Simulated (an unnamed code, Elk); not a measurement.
# ScAs: Kohn–Sham core eigenvalues

```
CELL_PARAMETERS angstrom
0.00000 2.74350 2.74350
2.74350 0.00000 2.74350
2.74350 2.74350 0.00000
ATOMIC_POSITIONS crystal
Sc 0.00000 0.00000 0.00000
As 0.50000 0.50000 0.50000
```

Atom numbers follow the list: Sc1, As2.

The cell is COD entry 9008711, as deposited and not checked against the literature; nothing was relaxed. It differs from other determinations.

Method: DFT, PBE, all-electron APW+lo, Dirac cores, scalar-relativistic bands (Elk 11.2.3 with local patches).

The runs use a Γ-centred 9×9×9 k mesh, Fermi–Dirac smearing of 0.0544 eV, R·Kmax = 8 on the mean sphere radius, lmax = 10, no spin polarisation; the unnamed code's LAPW agrees with Elk's plain run of this crystal in finding no gap (where the two part, Elk's levels and gaps are left out).

Levels are Kohn–Sham eigenvalues in eV below the Fermi level. Cores are solved by the Dirac equation on point nuclei, without Breit or QED terms; the bands are scalar-relativistic. These are initial-state values: measured binding energies are usually larger (except deep s levels of the heaviest atoms), while splittings and shifts carry over better.

Sc1 (sphere radius 2.39 bohr, 19.09 e inside): 1s 4391.3, 2s 468.94, 2p1/2 385.96, 2p3/2 381.32
As2 (sphere radius 2.39 bohr, 31.63 e inside): 1s 11709.8, 2s 1480.09, 2p1/2 1321.67, 2p3/2 1285.11, 3s 184.22, 3p1/2 131.01, 3p3/2 125.98

Problem. What are the spin–orbit splittings of the core shells of Sc1?

Solution. 2p 4.6 eV.

Shifts from these values (positive: deeper below the Fermi level) under changes of the run:

```tsv
change	Sc1 1s (eV)	Sc1 2p3/2 (eV)	As2 1s (eV)	As2 3p3/2 (eV)
functional revPBE	?	+0.02	+0.81	+0.05
volume scaled by 0.97	-0.14	-0.14	0.00	+0.01
functional AM05	-11.14	-0.48	?	-0.27
volume scaled by 1.03	+0.13	+0.13	0.00	-0.01
```

Problem. What belongs in the row "functional AM05", column "As2 1s (eV)"?

Solution. -19.17.

Problem. Fill in "Sc1 1s (eV)" for the row "functional revPBE".

Solution. +0.59.

Wall-clock with 2 atoms in the input: unnamed code, 23 s, on one thread of Intel Xeon Platinum 8488C (Sapphire Rapids), where recorded. Some hosts were shared with other jobs. The unnamed code was a development build.
